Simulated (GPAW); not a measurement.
GeI2, 3 atoms in the cell. It takes space group P-3m1 (No. 164, trigonal). The conventional cell has a = 4.130 Å, b = 4.130 Å, c = 6.790 Å, α = 90.00°, β = 90.00°, γ = 120.00°. Around I (site symmetry 3m) lie 3 Ge at 2.93 Å. Ge (site symmetry -3m) has 6 I at 2.93 Å as nearest neighbours. 

* Program: GPAW 26.7.0
* Task: relaxation of cell and atoms
* Functional: PBEsol
* Dispersion: D3(BJ)
* Potentials or basis: PAW data sets generated in the run's folder for this functional
* Cutoff: 600 eV
* Basis: pw
* k mesh: 8 × 8 × 4
* Occupations: fermi-dirac, width 0.05 eV
* Spin: no spin polarisation
* Maxiter: 150
* Optimizer: BFGS
* Fmax: 0.02 eV/Å
* Max steps: 60
* Convergence: density=1e-05 forces=0.0001

Potentials or basis: PAW data sets generated in the run's folder for this functional, pw.

The run is started by

```sh
$ gpaw-setup -f PBEsol Ge I
$ OMP_NUM_THREADS=1 python run.py
```

Hardware: 1 thread of Arm Neoverse V1 (shared host).

Estimate the wall time of this run.

It took 7.5 min on 1 thread of Arm Neoverse V1 (shared host), peak memory 0.33 GiB. Counts: scf iterations 130, plane waves 3386, bands 19, k points 35, ion steps 13.
